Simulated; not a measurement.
Crystal: CaZn2Sb2.

```
Sb Zn Ca
1.0
     4.44100    0.00000    0.00000
    -2.22050    3.84602    0.00000
     0.00000    0.00000    7.46400
Sb Zn Ca
2 2 1
Direct
  0.66667 0.33333 0.74290
  0.33333 0.66667 0.25710
  0.66667 0.33333 0.36930
  0.33333 0.66667 0.63070
  0.00000 0.00000 0.00000
```

* Program: an electronic-structure code
* Task: relaxation of cell and atoms
* Functional: LDA
* Potentials or basis: built-in PAW
* Cutoff: 420 eV (not typed: the program's choice for these potentials)
* k mesh: 5 × 5 × 3
* Occupations: fermi-dirac, width 0.05 eV
* Spin: no spin polarisation

At the start: volume 25.50 Å³/atom.

Problem. How do energy, volume and symmetry change on relaxing?

Solution. It ends after 5 steps and the volume is 23.83 Å³/atom (-6.5 %); space group P-3m1 (No. 164, to 0.05 Å).

The path:
```
step  energy change (eV)  largest force (eV/Å)  volume (Å³)
   1              0.0000                0.1789       127.49
   2             -0.0784                0.2950       116.94
   3             -0.0996                0.0854       119.20
   4             -0.1010                0.0065       119.15
   5             -0.0994                0.0067       119.15
```

Final structure:
```cif
data_structure
_symmetry_space_group_name_H-M 'P 1'
_symmetry_Int_Tables_number 1
_cell_length_a 4.3827
_cell_length_b 4.3827
_cell_length_c 7.1627
_cell_angle_alpha 90.000
_cell_angle_beta 90.000
_cell_angle_gamma 120.000
_cell_volume 119.15
loop_
_atom_site_label
_atom_site_type_symbol
_atom_site_fract_x
_atom_site_fract_y
_atom_site_fract_z
_atom_site_occupancy
Sb1 Sb 0.66667 0.33333 0.74421 1
Sb2 Sb 0.33333 0.66667 0.25579 1
Zn1 Zn 0.66667 0.33333 0.36534 1
Zn2 Zn 0.33333 0.66667 0.63466 1
Ca1 Ca 0.00000 0.00000 0.00000 1
```

Caveat: the plane-wave basis is chosen anew once the cell has moved, so the energies of steps on either side of that aren't comparable; the PAW data sets come from PBE, with cores solved anew for the run's functional, which leaves a small shift of forces and pressure.

Timing: the LDA cell relaxation behind this (5 atoms in its input) took 12 s on 2 threads of Arm Neoverse V2, with a peak memory of 0.42 GiB. Command: `dft run input.yaml --threads 2 --pin off --max-ram 5632MiB --backend cpu --events-out ev --progress --plain --runs-dir out`. The host was shared, and the program was a development build.
